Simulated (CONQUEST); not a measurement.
Crystal: NiTe2 (Melonite).

```
Te Ni
1.0
     3.86100    0.00000    0.00000
     0.00000    5.29700    0.00000
     0.00000    0.00000    6.68745
Te Ni
4 2
Cartesian
  0.0000 3.9727 2.2291
  1.9305 3.9727 5.5729
  0.0000 1.3242 4.4583
  1.9305 1.3242 1.1146
  0.0000 0.0000 0.0000
  1.9305 0.0000 3.3437
```

| Item | Value |
| --- | --- |
| Program | CONQUEST 1.3 |
| Task | single point |
| Functional | PBE |
| Potentials or basis | PseudoDojo NC PBE, DZP, grid cutoff 150 Ha |
| k mesh | 7 × 5 × 4 |
| Occupations | fermi-dirac, width 0.05 eV |
| Spin | collinear spin, ferromagnetic start |
| Starting moments | [0.0, 0.0, 0.0, 0.0, 1.0, 1.0] μB |

On this cell: pressure 3.7 GPa; largest force 0.262 eV/Å; net moment 0.00 μB per cell; band gap on the k mesh none (metal or under the smearing width).

The same run follows on a disturbed copy (atoms moved at random, drawn with an rms of 0.05 Å):

```
Te Ni
1.0
     3.86100    0.00000    0.00000
     0.00000    5.29700    0.00000
     0.00000    0.00000    6.68745
Te Ni
4 2
Cartesian
  0.0043 3.9740 2.2559
  1.9348 3.9740 5.5996
  0.0269 1.3394 4.4259
  1.9574 1.3394 1.0822
  0.0496 5.2705 6.6407
  1.9801 5.2705 3.2970
```

Question: What does the disturbed cell give?

Answer: The energy (extrapolated to zero smearing) moves by +7.9 meV/atom; pressure 3.7 GPa; largest force 0.671 eV/Å; net moment 0.00 μB per cell; band gap on the k mesh none (metal or under the smearing width).

Forces in eV/Å, atoms in the order of the input:
```
Te   0.273 -0.396 -0.365
Te   0.273 -0.396 -0.365
Te   0.097  0.069 -0.065
Te   0.097  0.069 -0.065
Ni  -0.398  0.332  0.425
Ni  -0.398  0.332  0.425
```

Stress tensor (GPa, compression positive):
```
 4.31 -0.44 -0.28
-0.44  3.46  0.79
-0.28  0.79  3.20
```

The forces don't sum to zero, so they hold noise of the program's grid.

Caveats: the box holds several primitive cells, so bands are folded and the points are those of the box's own zone; the basis of atomic orbitals isn't converged, which shifts pressures, moduli and gaps.

Cost: two timed runs behind this (PBE single point) took 3.7 min of wall time each, on one thread of Intel Xeon Platinum 8488C (Sapphire Rapids). Launch command: `OMP_NUM_THREADS=1 Conquest`. The hosts were shared with other jobs.
